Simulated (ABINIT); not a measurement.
# LiO (Pm-3m) in ABINIT: reference runs

Aim: a first look at LiO with PBE, on the cell as given and on a disturbed one.

Everything below comes from runs of ABINIT 10.8.3 (patched build). Logs are shortened: lines on timing, memory, paths and dates and some standing lists are left out, and cuts for length are marked. The log counts tension as positive stress, the text compression.

### Step 1. Starting point

It takes space group Pm-3m (No. 221, cubic). Conventional cell: a = 2.538 Å, b = 2.538 Å, c = 2.538 Å, α = 90.00°, β = 90.00°, γ = 90.00°. Around O (site symmetry m-3m) lie 8 Li at 2.20 Å. Li (site symmetry m-3m) has 8 O at 2.20 Å as nearest neighbours.

The cell comes from a database or a generator and needn't be the stable form of this composition.

### Step 2. Single point, PBE

run.abi

```
# Pseudopotentials
pp_dirpath "./"
pseudos "O.GGA_PBE-JTH.xml, Li.GGA_PBE-JTH.xml"

# Structure
acell 2.538121 2.538121 2.538121 Angstrom
rprim
     1.0000000000     0.0000000000     0.0000000000
     0.0000000000     1.0000000000     0.0000000000
     0.0000000000     0.0000000000     1.0000000000
ntypat 2
znucl 8 3
natom 2
typat 1 2
xcart
     0.0000000000     0.0000000000     0.0000000000
     2.3981767806     2.3981767806     2.3981767806

# Plane-wave basis
ecut 23.0
pawecutdg 45.0
pawxcdev 0

# k points
kptopt 1
ngkpt 10 10 10
nshiftk 1
shiftk 0.0 0.0 0.0

# Exchange and correlation
ixc 11

# Bands and occupations
nband 9
occopt 3
tsmear 0.00183747

# SCF cycle
nstep 100
tolvrs 1.0e-9

# Output
iomode 3
prtwf 0
prtden 0
prteig 0
prtebands 0
enunit 1
```

Potentials or basis: JTH PAW PBE v2.0.

On the command line:

```sh
> abinit run.abi > log 2>&1
```

run.abo:

```text
.Version 10.8.3 of ABINIT
 Symmetries : space group Pm -3 m (#221); Bravais cP (primitive cubic)
================================================================================
 Values of the parameters that define the memory need of the present run
     intxc =       0    ionmov =       0      iscf =      17    lmnmax =       9
     lnmax =       5     mgfft =      24  mpssoang =       2    mqgrid =    3001
     natom =       2  nloc_mem =       2    nspden =       1   nspinor =       1
    nsppol =       1      nsym =      48    n1xccc =       1    ntypat =       2
    occopt =       3   xclevel =       2
       mpw =         590          nfft =       13824          nkpt =          56
 PAW method is used; the additional fine FFT grid is defined by:
   mgfftf=        30    nfftf =     27000
================================================================================
================================================================================

--------------------------------------------------------------------------------
------------- Echo of variables that govern the present computation ------------
--------------------------------------------------------------------------------
 -outvars: echo values of preprocessed input variables --------
            acell      4.7963535644E+00  4.7963535644E+00  4.7963535644E+00 Bohr
              amu      1.59994000E+01  6.94100000E+00
             ecut      2.30000000E+01 Hartree
           enunit           1
                       outvar_i_n : Printing only first  50 k-points.
              ixc          11
                       outvar_i_n : Printing only first  50 k-points.
         kptrlatt       10    0    0      0   10    0      0    0   10
          kptrlen      4.79635356E+01
            natom           2
            nband           9
            ngfft          24      24      24
          ngfftdg          30      30      30
             nkpt          56
            nstep         100
             nsym          48
           ntypat           2
                       prtocc : prtvol=0, do not print more k-points.
           occopt           3
        pawecutdg      4.50000000E+01 Hartree
         pawxcdev           0
           prtden           0
        prtebands           0
           prteig           0
            prtwf           0
          spgroup         221
           tolvrs      1.00000000E-09
           tsmear      1.83747000E-03 Hartree
            typat      1  2
           useylm           1
                       outvars : Printing only first  50 k-points.
           xangst      0.0000000000E+00  0.0000000000E+00  0.0000000000E+00
                       1.2690605000E+00  1.2690605000E+00  1.2690605000E+00
            xcart      0.0000000000E+00  0.0000000000E+00  0.0000000000E+00
                       2.3981767822E+00  2.3981767822E+00  2.3981767822E+00
             xred      0.0000000000E+00  0.0000000000E+00  0.0000000000E+00
                       5.0000000000E-01  5.0000000000E-01  5.0000000000E-01
            znucl        8.00000    3.00000

================================================================================

 chkinp: Checking input parameters for consistency.

================================================================================
== DATASET  1 ==================================================================

--- !DatasetInfo
iteration_state: {dtset: 1, }
dimensions: {natom: 2, nkpt: 56, mband: 9, nsppol: 1, nspinor: 1, nspden: 1, mpw: 590, }
cutoff_energies: {ecut:  23.0, pawecutdg:  45.0, }
electrons: {nelect:   9.00000000E+00, charge:   0.00000000E+00, occopt:   3.00000000E+00, tsmear:   1.83747000E-03, }
meta: {optdriver: 0, ionmov: 0, optcell: 0, iscf: 17, paral_kgb: 0, }
...

 Exchange-correlation functional for the present dataset will be:
  GGA: Perdew-Burke-Ernzerhof functional - ixc=11
  J.P.Perdew, K.Burke, M.Ernzerhof, PRL 77, 3865 (1996)

 Real(R)+Recip(G) space primitive vectors, cartesian coordinates (Bohr,Bohr^-1):
 R(1)=  4.7963536  0.0000000  0.0000000  G(1)=  0.2084917  0.0000000  0.0000000
 R(2)=  0.0000000  4.7963536  0.0000000  G(2)=  0.0000000  0.2084917  0.0000000
 R(3)=  0.0000000  0.0000000  4.7963536  G(3)=  0.0000000  0.0000000  0.2084917
 Unit cell volume ucvol=  1.1034015E+02 bohr^3
 Angles (23,13,12)=  9.00000000E+01  9.00000000E+01  9.00000000E+01 degrees

 Coarse grid specifications (used for wave-functions):

 getcut: wavevector=  0.0000  0.0000  0.0000  ngfft=  24  24  24
         ecut(hartree)=     23.000   => boxcut(ratio)=   2.31777

 getcut : COMMENT -
  Note that boxcut > 2.2 ; recall that boxcut=Gcut(box)/Gcut(sphere) = 2
  is sufficient for exact treatment of convolution.
  Such a large boxcut is a waste : you could raise ecut
  e.g. ecut=   30.889428 Hartrees makes boxcut=2

 Fine grid specifications (used for densities):

 getcut: wavevector=  0.0000  0.0000  0.0000  ngfft=  30  30  30
         ecut(hartree)=     45.000   => boxcut(ratio)=   2.07128

--- Pseudopotential description ------------------------------------------------
- pspini: atom type   1  psp file is ./O.GGA_PBE-JTH.xml
 Pseudopotential format is: paw10
 basis_size (lnmax)=  4 (lmn_size=  8), orbitals=   0   0   1   1
 Spheres core radius: rc_sph= 1.41465230
 Shapefunction is SIN type: shapef(r)=[sin(pi*r/rshp)/(pi*r/rshp)]**2
 Radius for shape functions =  1.20231231
 Compensation charge density is not taken into account in XC energy/potential

- pspini: atom type   2  psp file is ./Li.GGA_PBE-JTH.xml
 Pseudopotential format is: paw10
 basis_size (lnmax)=  5 (lmn_size=  9), orbitals=   0   0   0   1   1
 Spheres core radius: rc_sph= 1.60264751
 Shapefunction is BESSEL type: shapef(r,l)=aa(1,l)*jl(q(1,l)*r)+aa(2,l)*jl(q(2,l)*r)
 Radius for shape functions =  1.30023672
 Compensation charge density is not taken into account in XC energy/potential

   9.28352071E+01                                ecore*ucvol(ha*bohr**3)
--------------------------------------------------------------------------------

================================================================================

--- !BeginCycle
iteration_state: {dtset: 1, }
solver: {iscf: 17, nstep: 100, nline: 4, wfoptalg: 10, }
tolerances: {tolvrs: 1.00E-09, }
...

     iter   Etot(hartree)      deltaE(h)  residm     nres2
 ETOT  1  -23.616442970772    -2.362E+01 1.583E+00 1.769E+00
 ETOT  2  -23.663925709931    -4.748E-02 5.291E-02 3.062E-01
 ETOT  3  -23.663703083079     2.226E-04 2.051E-02 7.175E-02
 ETOT  4  -23.663702014373     1.069E-06 4.267E-03 5.714E-03
 ETOT  5  -23.663709651293    -7.637E-06 8.028E-04 1.065E-04
 ETOT  6  -23.663709985822    -3.345E-07 3.605E-04 1.595E-06
 ETOT  7  -23.663709992633    -6.811E-09 5.340E-04 1.805E-07
 ETOT  8  -23.663709993073    -4.394E-10 3.168E-04 6.483E-09
 ETOT  9  -23.663709993067     5.624E-12 3.331E-04 2.417E-10

 At SCF step    9       nres2   =  2.42E-10 < tolvrs=  1.00E-09 =>converged.

 Cartesian components of stress tensor (hartree/bohr^3)
  sigma(1 1)=  1.58661581E-04  sigma(3 2)=  0.00000000E+00
  sigma(2 2)=  1.58661581E-04  sigma(3 1)=  0.00000000E+00
  sigma(3 3)=  1.58661581E-04  sigma(2 1)=  0.00000000E+00

--- !ResultsGS
iteration_state: {dtset: 1, }
comment   : Summary of ground state results
lattice_vectors:
- [  4.7963536,   0.0000000,   0.0000000, ]
- [  0.0000000,   4.7963536,   0.0000000, ]
- [  0.0000000,   0.0000000,   4.7963536, ]
lattice_lengths: [   4.79635,    4.79635,    4.79635, ]
lattice_angles: [ 90.000,  90.000,  90.000, ] # degrees, (23, 13, 12)
lattice_volume:   1.1034015E+02
convergence: {deltae:  5.624E-12, res2:  2.417E-10, residm:  3.331E-04, diffor: null, }
etotal    :  -2.36637100E+01
entropy   :   0.00000000E+00
fermie    :   3.66971646E-02
cartesian_stress_tensor: # hartree/bohr^3
- [  1.58661581E-04,   0.00000000E+00,   0.00000000E+00, ]
- [  0.00000000E+00,   1.58661581E-04,   0.00000000E+00, ]
- [  0.00000000E+00,   0.00000000E+00,   1.58661581E-04, ]
pressure_GPa:  -4.6680E+00
xred      :
- [  0.0000E+00,   0.0000E+00,   0.0000E+00,  O]
- [  5.0000E-01,   5.0000E-01,   5.0000E-01, Li]
cartesian_forces: # hartree/bohr
- [ -0.00000000E+00,  -0.00000000E+00,  -0.00000000E+00, ]
- [ -0.00000000E+00,  -0.00000000E+00,  -0.00000000E+00, ]
force_length_stats: {min:   0.00000000E+00, max:   0.00000000E+00, mean:   0.00000000E+00, }
...

 Integrated electronic density in atomic spheres:
 ------------------------------------------------
 Atom  Sphere_radius  Integrated_density
    1        1.41465          4.41597544
    2        1.60265          2.07971502

================================================================================

 ----iterations are completed or convergence reached----

 Mean square residual over all n,k,spin=   11.676E-07; max=  33.311E-05
 reduced coordinates (array xred) for    2 atoms
       0.000000000000      0.000000000000      0.000000000000
       0.500000000000      0.500000000000      0.500000000000
 rms dE/dt=  0.0000E+00; max dE/dt=  0.0000E+00; dE/dt below (all hartree)
    1       0.000000000000      0.000000000000      0.000000000000
    2       0.000000000000      0.000000000000      0.000000000000

 cartesian coordinates (angstrom) at end:
    1      0.00000000000000     0.00000000000000     0.00000000000000
    2      1.26906050000000     1.26906050000000     1.26906050000000

 cartesian forces (hartree/bohr) at end:
    1     -0.00000000000000    -0.00000000000000    -0.00000000000000
    2     -0.00000000000000    -0.00000000000000    -0.00000000000000
 frms,max,avg= 0.0000000E+00 0.0000000E+00   0.000E+00  0.000E+00  0.000E+00 h/b

 cartesian forces (eV/Angstrom) at end:
    1     -0.00000000000000    -0.00000000000000    -0.00000000000000
    2     -0.00000000000000    -0.00000000000000    -0.00000000000000
 frms,max,avg= 0.0000000E+00 0.0000000E+00   0.000E+00  0.000E+00  0.000E+00 e/A
 length scales=  4.796353564415  4.796353564415  4.796353564415 bohr
              =  2.538121000000  2.538121000000  2.538121000000 angstroms
 Fermi (or HOMO) energy (eV) =   0.99858   Average Vxc (eV)= -10.12280
 Eigenvalues (   eV  ) for nkpt=  56  k points:
 kpt#   1, nband=  9, wtk=  0.00100, kpt=  0.0000  0.0000  0.0000 (reduced coord)
 -42.31408  -16.60226    0.81016    0.81016    0.81016    9.63559   18.19366   18.19366
  21.66435
 prteigrs : prtvol=0 or 1, do not print more k-points.

--- !EnergyTerms
iteration_state     : {dtset: 1, }
comment             : Components of total free energy in Hartree
kinetic             :  9.02575077496540E+00
hartree             :  4.56853444220833E+00
xc                  : -3.57149162101063E+00
Ewald energy        : -1.63194893157052E+01
psp_core            :  8.41354731880335E-01
local_psp           : -1.52920675629290E+01
PAW spherical_terms : -2.91577707672045E+00
internal            : -2.36631856273112E+01
'-kT*entropy'       : -5.24000597444841E-04
total_energy        : -2.36637096279087E+01
total_energy_eV     : -6.43922342697762E+02
...

--- !EnergyTermsDC
iteration_state     : {dtset: 1, }
comment             : '"Double-counting" decomposition of free energy'
band_energy         : -4.42496276660397E+00
Ewald energy        : -1.63194893157052E+01
psp_core            :  8.41354731880335E-01
xc_dc               : -3.51128510409730E+00
PAW spherical_terms : -2.48803537943340E-01
internal            : -2.36631859924695E+01
'-kT*entropy'       : -5.24000597444841E-04
total_energy_dc     : -2.36637099930670E+01
total_energy_dc_eV  : -6.43922352634225E+02
...

--- !EnergyTermsWithPAWCore
iteration_state     : {dtset: 1, }
comment             : 'Components of total free energy, including PAW core contributions'
Total energy        : -8.27758144759894E+01
Total energy DC     : -8.27758148411477E+01
Total energy (eV)   : -2.25244465953181E+03
Total energy DC (eV): -2.25244466946828E+03
...

 Cartesian components of stress tensor (hartree/bohr^3)
  sigma(1 1)=  1.58661581E-04  sigma(3 2)=  0.00000000E+00
  sigma(2 2)=  1.58661581E-04  sigma(3 1)=  0.00000000E+00
  sigma(3 3)=  1.58661581E-04  sigma(2 1)=  0.00000000E+00

-Cartesian components of stress tensor (GPa)         [Pressure= -4.6680E+00 GPa]
- sigma(1 1)=  4.66798489E+00  sigma(3 2)=  0.00000000E+00
- sigma(2 2)=  4.66798489E+00  sigma(3 1)=  0.00000000E+00
- sigma(3 3)=  4.66798489E+00  sigma(2 1)=  0.00000000E+00

== END DATASET(S) ==============================================================
================================================================================

 -outvars: echo values of variables after computation  --------
            acell      4.7963535644E+00  4.7963535644E+00  4.7963535644E+00 Bohr
           etotal     -2.3663709993E+01
            fcart     -0.0000000000E+00 -0.0000000000E+00 -0.0000000000E+00
                      -0.0000000000E+00 -0.0000000000E+00 -0.0000000000E+00
           strten      1.5866158146E-04  1.5866158146E-04  1.5866158146E-04
                       0.0000000000E+00  0.0000000000E+00  0.0000000000E+00
           xangst      0.0000000000E+00  0.0000000000E+00  0.0000000000E+00
                       1.2690605000E+00  1.2690605000E+00  1.2690605000E+00
             xred      0.0000000000E+00  0.0000000000E+00  0.0000000000E+00
                       5.0000000000E-01  5.0000000000E-01  5.0000000000E-01
 Calculation completed.
```

Wall time 5.2 s (1 thread of Intel Xeon 6975P-C (Granite Rapids), shared host); peak memory 0.08 GiB.

Results:

| Property | Result |
| --- | --- |
| Free energy | -643.9224 eV |
| Pressure | -4.7 GPa |
| Band gap on the k mesh | none (metal or under the smearing width) |
| Valence electrons inside the program's atomic spheres | O 4.42; Li 2.08 |

Caveat: an odd number of electrons without spin polarisation forces a metal; a magnetic or distorted state may lie lower.

(Continued in part 2 of 2.)
